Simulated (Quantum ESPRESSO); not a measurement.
# ZrS (Fm-3m) in Quantum ESPRESSO: equation of state, part 2 of 2

Quantum ESPRESSO 7.5. Earlier steps stand in the parts before.

**7. Single point, PBE, 18.81 Å³/atom**

The input, pw.in:

```
&CONTROL
  calculation = 'scf'
  prefix = 'pwscf'
  outdir = './tmp'
  pseudo_dir = './pseudo'
  tprnfor = .true.
  tstress = .true.
  disk_io = 'nowf'
/
&SYSTEM
  ibrav = 0
  nat = 2
  ntyp = 2
  ecutwfc = 55
  ecutrho = 440
  nbnd = 15
  occupations = 'smearing'
  smearing = 'fd'
  degauss = 0.00367493
/
&ELECTRONS
  conv_thr = 4d-10
  electron_maxstep = 120
  mixing_beta = 0.5
/
ATOMIC_SPECIES
Zr    91.2240 Zr_pbe_v1.uspp.F.UPF
S     32.0600 s_pbe_v1.4.uspp.F.UPF
CELL_PARAMETERS angstrom
   0.0000000000    2.6595434350    2.6595434350
   2.6595434350    0.0000000000    2.6595434350
   2.6595434350    2.6595434350    0.0000000000
ATOMIC_POSITIONS crystal
Zr     0.0000000000    0.0000000000    0.0000000000
S      0.5000000000    0.5000000000    0.5000000000
K_POINTS automatic
9 9 9 0 0 0
```

Potentials or basis: SSSP 1.3 efficiency PBE.

Started as:

```bash
$ OMP_NUM_THREADS=1 pw.x -in pw.in > pw.out
```

pw.out:

```text
This program is part of the open-source Quantum ESPRESSO suite
     for quantum simulation of materials; please cite
[... 9 lines left out ...]
     --------------------
     sticks:   dense  smooth     PW     G-vecs:    dense   smooth      PW
     Sum        1531     769    241                39597    14067    2421

     Using Slab Decomposition

     bravais-lattice index     =            0
     lattice parameter (alat)  =       7.1076  a.u.
     unit-cell volume          =     253.8913 (a.u.)^3
     number of atoms/cell      =            2
     number of atomic types    =            2
     number of electrons       =        18.00
     number of Kohn-Sham states=           15
     kinetic-energy cutoff     =      55.0000  Ry
     charge density cutoff     =     440.0000  Ry
     scf convergence threshold =      4.0E-10
     mixing beta               =       0.5000
     number of iterations used =            8  plain     mixing
     Exchange-correlation=  SLA  PW   PBX  PBC
                           (   1   4   3   4   0   0   0)

     celldm(1)=   7.107567  celldm(2)=   0.000000  celldm(3)=   0.000000
     celldm(4)=   0.000000  celldm(5)=   0.000000  celldm(6)=   0.000000

     crystal axes: (cart. coord. in units of alat)
               a(1) = (   0.000000   0.707107   0.707107 )
               a(2) = (   0.707107   0.000000   0.707107 )
               a(3) = (   0.707107   0.707107   0.000000 )

     reciprocal axes: (cart. coord. in units 2 pi/alat)
               b(1) = ( -0.707107  0.707107  0.707107 )
               b(2) = (  0.707107 -0.707107  0.707107 )
               b(3) = (  0.707107  0.707107 -0.707107 )

     PseudoPot. # 1 for Zr read from file:
     Zr_pbe_v1.uspp.F.UPF
     Pseudo is Ultrasoft + core correction, Zval = 12.0
     Generated by new atomic code, or converted to UPF format
     Using radial grid of  887 points,  6 beta functions with:
                l(1) =   0
                l(2) =   0
                l(3) =   1
                l(4) =   1
                l(5) =   2
                l(6) =   2
     Q(r) pseudized with  6 coefficients,  rinner =    1.200   1.200   1.200
                                                       1.200   1.200

     PseudoPot. # 2 for S  read from file:
     s_pbe_v1.4.uspp.F.UPF
     Pseudo is Ultrasoft + core correction, Zval =  6.0
     Generated by new atomic code, or converted to UPF format
     Using radial grid of  907 points,  6 beta functions with:
                l(1) =   0
                l(2) =   0
                l(3) =   1
                l(4) =   1
                l(5) =   2
                l(6) =   2
     Q(r) pseudized with  8 coefficients,  rinner =    1.300   1.300   1.300
                                                       1.300   1.300

     atomic species   valence    mass     pseudopotential
     Zr               12.00    91.22400     Zr( 1.00)
     S                 6.00    32.06000     S ( 1.00)

     48 Sym. Ops., with inversion, found

   Cartesian axes

     site n.     atom                  positions (alat units)
         1        Zr     tau(   1) = (   0.0000000   0.0000000   0.0000000  )
         2        S      tau(   2) = (   0.7071068   0.7071068   0.7071068  )

     number of k points=    35  Fermi-Dirac smearing, width (Ry)=  0.0037
                       cart. coord. in units 2pi/alat
        k(    1) = (   0.0000000   0.0000000   0.0000000), wk =   0.0027435
        k(    2) = (   0.0785674   0.0785674  -0.0785674), wk =   0.0219479
        k(    3) = (   0.1571348   0.1571348  -0.1571348), wk =   0.0219479
        k(    4) = (   0.2357023   0.2357023  -0.2357023), wk =   0.0219479
        k(    5) = (   0.3142697   0.3142697  -0.3142697), wk =   0.0219479
        k(    6) = (   0.1571348   0.0000000  -0.0000000), wk =   0.0164609
[... 27 lines left out ...]
        k(   34) = (  -0.0000000  -0.4714045   0.6285394), wk =   0.0658436
        k(   35) = (  -0.0785674  -0.3928371   0.7071068), wk =   0.0658436

     Dense  grid:    39597 G-vectors     FFT dimensions: (  48,  48,  48)

     Smooth grid:    14067 G-vectors     FFT dimensions: (  36,  36,  36)

     Initial potential from superposition of free atoms

     starting charge      17.9978, renormalised to      18.0000

     negative rho (up, down):  6.089E-02 0.000E+00
     Starting wfcs are   17 randomized atomic wfcs

     Self-consistent Calculation

     iteration #  1     ecut=    55.00 Ry     beta= 0.50
     Davidson diagonalization with overlap
     ethr =  1.00E-02,  avg # of iterations =  4.0

     Threshold (ethr) on eigenvalues was too large:
     Diagonalizing with lowered threshold

     Davidson diagonalization with overlap
     ethr =  2.02E-04,  avg # of iterations =  3.9

     negative rho (up, down):  6.106E-02 0.000E+00
[... 58 lines left out ...]
     iteration #  8     ecut=    55.00 Ry     beta= 0.50
     Davidson diagonalization with overlap
     ethr =  2.49E-11,  avg # of iterations =  2.7

     negative rho (up, down):  6.120E-02 0.000E+00

     End of self-consistent calculation

          k = 0.0000 0.0000 0.0000 (  1807 PWs)   bands (ev):

   -36.0369 -13.9984 -13.9984 -13.9984  -1.6064  10.5361  10.5361  10.5361
    12.8152  12.8152  12.8152  13.4482  13.4482  15.6182  21.2719

          k = 0.0786 0.0786-0.0786 (  1771 PWs)   bands (ev):
[... 166 lines left out ...]
   -36.0098 -14.1784 -14.1426 -14.0903  -0.5283   7.8031   8.3619   8.3705
    13.6689  14.5558  15.7500  16.2464  16.5183  20.5778  21.3247

     the Fermi energy is    14.0311 ev

!    total energy              =    -123.45323640 Ry
     estimated scf accuracy    <          9.4E-12 Ry
     smearing contrib. (-TS)   =      -0.00094890 Ry
     internal energy E=F+TS    =    -123.45228750 Ry

     The total energy is F=E-TS. E is the sum of the following terms:
     one-electron contribution =     -15.37923855 Ry
     hartree contribution      =      15.99560256 Ry
     xc contribution           =     -26.35336173 Ry
     ewald contribution        =     -97.71528979 Ry

     convergence has been achieved in   8 iterations

     negative rho (up, down):  6.120E-02 0.000E+00

     Forces acting on atoms (cartesian axes, Ry/au):

     atom    1 type  1   force =    -0.00000000   -0.00000000    0.00000000
     atom    2 type  2   force =    -0.00000000   -0.00000000    0.00000000

     Total force =     0.000000     Total SCF correction =     0.000000

     Computing stress (Cartesian axis) and pressure

     negative rho (up, down):  6.120E-02 0.000E+00
          total   stress  (Ry/bohr**3)                   (kbar)     P=      -62.73
  -0.00042646   0.00000000  -0.00000000          -62.73        0.00       -0.00
  -0.00000000  -0.00042646   0.00000000           -0.00      -62.73        0.00
   0.00000000   0.00000000  -0.00042646            0.00        0.00      -62.73

=------------------------------------------------------------------------------=
   JOB DONE.
=------------------------------------------------------------------------------=
```

Wall time 24 s (1 thread of Arm Neoverse V1, shared host); peak memory 0.18 GiB.

What came out:

```
Free energy            : -1679.6668 eV
Pressure               : -6.3 GPa
Band gap on the k mesh : none (metal or under the smearing width)
```

**8. Single point, PBE, 19.17 Å³/atom**

Changes to pw.in since step 7:

```diff
@@ -29,5 +29,5 @@
 CELL_PARAMETERS angstrom
-   0.0000000000    2.6595434350    2.6595434350
-   2.6595434350    0.0000000000    2.6595434350
-   2.6595434350    2.6595434350    0.0000000000
+   0.0000000000    2.6764836589    2.6764836589
+   2.6764836589    0.0000000000    2.6764836589
+   2.6764836589    2.6764836589    0.0000000000
 ATOMIC_POSITIONS crystal
```

Started as:

```bash
$ OMP_NUM_THREADS=1 pw.x -in pw.in > pw.out
```

Run time: 25 s. Hardware: 1 thread of Arm Neoverse V1, shared host; peak memory 0.18 GiB.

The run converged. Its results:

```
Free energy            : -1679.6342 eV
Pressure               : -8.2 GPa
Band gap on the k mesh : none (metal or under the smearing width)
```

**9. Equation of state, PBE**

Potentials or basis: SSSP 1.3 efficiency PBE.

This step only gathers the single runs of the series.

Results:

- Equilibrium volume: 17.84 Å³/atom
- Bulk modulus: 134 GPa
- Pressure derivative of the bulk modulus: 4.5

Energy against volume, from the lowest point:
```csv
volume (Å³/atom),energy (meV/atom)
17.003,17.76
17.364,5.33
17.726,0.00
18.088,1.02
18.450,7.72
18.811,19.51
19.173,35.84
```
